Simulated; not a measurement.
WS2 (Tungstenite):

```
W S
1.0
     3.18000    0.00000    0.00000
    -1.59000    2.75396    0.00000
     0.00000    0.00000   12.50000
W S
2 4
Direct
  0.66667 0.33333 0.75000
  0.33333 0.66667 0.25000
  0.66667 0.33333 0.37500
  0.33333 0.66667 0.87500
  0.66667 0.33333 0.12500
  0.33333 0.66667 0.62500
```

| Quantity | Value |
| --- | --- |
| Program | unnamed code |
| Task | relaxation of cell and atoms |
| Functional | RPBE |
| Dispersion | D3(BJ) |
| Potentials or basis | built-in PAW |
| Cutoff | 420 eV (not typed: the program's choice for these potentials) |
| k mesh | 10 × 10 × 3 |
| Occupations | fermi-dirac, width 0.05 eV |
| Spin | no spin polarisation |

At the start: volume 18.24 Å³/atom.

Task: Where does the relaxation end?

Result: It ends after 7 steps and the volume is 14.62 Å³/atom (-19.8 %); space group P6_3/mmc (No. 194, to 0.05 Å).

The path:
| step | energy change (eV) | largest force (eV/Å) | volume (Å³) |
| --- | --- | --- | --- |
| 1 | 0.0000 | 0.3298 | 109.47 |
| 2 | -0.6845 | 0.2081 | 98.17 |
| 3 | -0.8799 | 0.2530 | 91.95 |
| 4 | -0.9733 | 0.1000 | 87.33 |
| 5 | -0.9750 | 0.0069 | 87.56 |
| 6 | -0.9754 | 0.0001 | 87.75 |
| 7 | -0.9717 | 0.0002 | 87.75 |

Final structure:
```xyz
6
Lattice="3.0039 0.0000 0.0000 -1.5019 2.6014 0.0000 0.0000 0.0000 11.2286" Properties=species:S:1:pos:R:3 pbc="T T T"
W     1.5019    0.8671    8.4214
W     0.0000    1.7343    2.8071
S     1.5019    0.8671    4.4085
S     0.0000    1.7343   10.0228
S     1.5019    0.8671    1.2058
S     0.0000    1.7343    6.8201
```

Caveat: the volume moved by over 15 %; the plane-wave basis is chosen anew once the cell has moved, so the energies of steps on either side of that aren't comparable; the volume moved by -20 % from the deposited cell, more than functionals usually miss; the PAW data sets come from PBE, with cores solved anew for the run's functional, which leaves a small shift of forces and pressure.

The RPBE+D3(BJ) cell relaxation behind this (6 atoms in its input) needed 48 s of wall time on 2 threads of Intel Xeon at 2.5 GHz (Skylake/Cascade Lake), with a peak memory of 0.46 GiB. Launch command: `dft run input.yaml --threads 2 --pin off --max-ram 5632MiB --backend cpu --events-out ev --progress --plain --runs-dir out`. The host was shared with other jobs. The program was a development build.
